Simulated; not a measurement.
Exchange in Fe2O3 by functional

```
Fe O
1.0
     4.36155   -2.51777    0.00000
     4.36155    2.51777    0.00000
    -2.90627    0.00000    4.58386
Fe O
4 6
Cartesian
  3.6354 1.2589 2.5936
  0.7283 1.2589 4.2822
  2.1814 -1.2589 1.9903
  5.0886 -1.2589 0.3017
  3.6350 -0.2971 1.1460
  2.1818 0.2971 3.4379
  6.6910 -0.4733 1.1551
  0.5790 -0.4733 1.1368
  -0.8742 0.4733 3.4287
  5.2378 0.4733 3.4471
```

The same starts (parallel, antiparallel patterns that fit this cell, and no moments) were run with plane-wave PAW DFT (atoms fixed, collinear spin, no spin-orbit coupling; 5×5×5 Γ-centred mesh, fermi-dirac occupations of width 0.050 eV) at these levels: PBE, 420 eV; PBE with U_eff = 4.0 eV on Fe d (all-electron-ortho-atomic projectors), 420 eV; r2SCAN, 500 eV.

Q: How do order, exchange and moments depend on the level?

A: The runs give, at zero smearing:

```tsv
level	lowest state	mean moment on Fe (μB)	parallel less best compensated antiparallel (meV per Fe)	gain over no moments (meV per Fe)
PBE	antiparallel, compensated	3.33	–	764
PBE + U	antiparallel, compensated	3.76	+338	2140
r2SCAN	antiparallel, compensated	3.71	+407	1730
```

Site moments are taken in small spheres that don't touch (radius about 0.4 of the atom's shortest bond), so those of the magnetic atoms read low. Both levels favour antiparallel moments: the difference runs from +338 to +407 meV per Fe. The moment grows from 3.33 μB under PBE to 3.76 μB under PBE + U.

The cell is that of a Crystallography Open Database entry, unchanged.

Caveats: only orders that fit this cell were tried, so the true order may need a larger cell or canted moments; atoms and cell are held at the entry's values; differences under about 5 meV per magnetic atom weren't tested against a denser mesh or another U, and are taken as unresolved; the U is a value in common use, not computed for this crystal; the state without moments isn't the paramagnet, so the last column is no ordering energy, and a U inflates it; a dash marks a pair that wasn't found, or whose moments differ in size, so that the difference isn't exchange alone; the entry's cell stands up to +9 GPa off zero pressure at these levels.
